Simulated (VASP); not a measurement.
Wanted: the native input for a VASP 6.6.1 run.

* Task: relaxation of cell and atoms
* Functional: PBEsol
* Potentials or basis: VASP PAW PBE potentials, release 64 (Nb_sv, B)
* Cutoff: 520 eV
* k mesh: 15 × 15 × 12
* Occupations: gaussian, width 0.3 eV
* Spin: no spin polarisation
* Further INCAR settings: ALGO = Fast; EDIFF = 1e-07; IBRION = 2; EDIFFG = -0.002; NSW = 80; ISIF = 3

The structure of NbB2 lies in POSCAR:

```
NbB2
1.0
    3.0860000000      0.0000000000      0.0000000000
   -1.5430000000      2.6725544000      0.0000000000
    0.0000000000      0.0000000000      3.3060000000
Nb B
1 2
Direct
    0.0000000000      0.0000000000      0.0000000000
    0.3333333300      0.6666666700      0.5000000000
    0.6666666700      0.3333333300      0.5000000000
```

The input as run:

INCAR

```
SYSTEM = NbB2
PREC     = Accurate       ! precision mode
ENCUT    = 520            ! plane-wave cutoff, eV
EDIFF    = 1E-7           ! SCF threshold, eV
ISMEAR   = 0              ! smearing method
SIGMA    = 0.3            ! smearing width, eV
LREAL    = .FALSE.        ! projectors in reciprocal space
LASPH    = .TRUE.         ! aspherical terms in the spheres
NELM     = 60             ! most SCF steps
ALGO     = Fast           ! electronic algorithm
ISIF     = 3              ! what is computed and relaxed
LWAVE    = .FALSE.        ! write WAVECAR
LCHARG   = .FALSE.        ! write CHGCAR
GGA      = PS             ! functional
IBRION   = 2              ! ionic algorithm
NSW      = 80             ! ionic steps
EDIFFG   = -0.002         ! ionic threshold
KPAR     = 4
```

KPOINTS

```
regular mesh
0
G
  15 15 12
  0 0 0
```

Potentials or basis: VASP PAW PBE potentials, release 64 (Nb_sv, B).

Command:

```bash
$ cat potpaw_PBE.64/Nb_sv/POTCAR potpaw_PBE.64/B/POTCAR > POTCAR
$ mpirun -np 4 vasp_std > vasp.out
```

Results of the run:

The relaxed volume is 9.10 Å³/atom and the relaxed cell is a = 3.096 Å, b = 3.096 Å, c = 3.289 Å, α = 90.00°, β = 90.00°, γ = 120.00°. The space group after relaxing (to 0.05 Å) is P6/mmm (No. 191), the energy gained by relaxing is 0.4 meV/atom and the ionic steps are 8. The pressure after relaxing is 0.0 GPa. The band gap on the k mesh is none (metal or under the smearing width).

Caveat: the PAW data sets were made with another functional, which shifts forces and pressure a little.

Wall time 99 s on 4 MPI ranks on Intel(R) Xeon(R) Platinum 8375C CPU @ 2.90GHz (Ice Lake), with other jobs on the host, peak memory 0.2 GiB a rank.
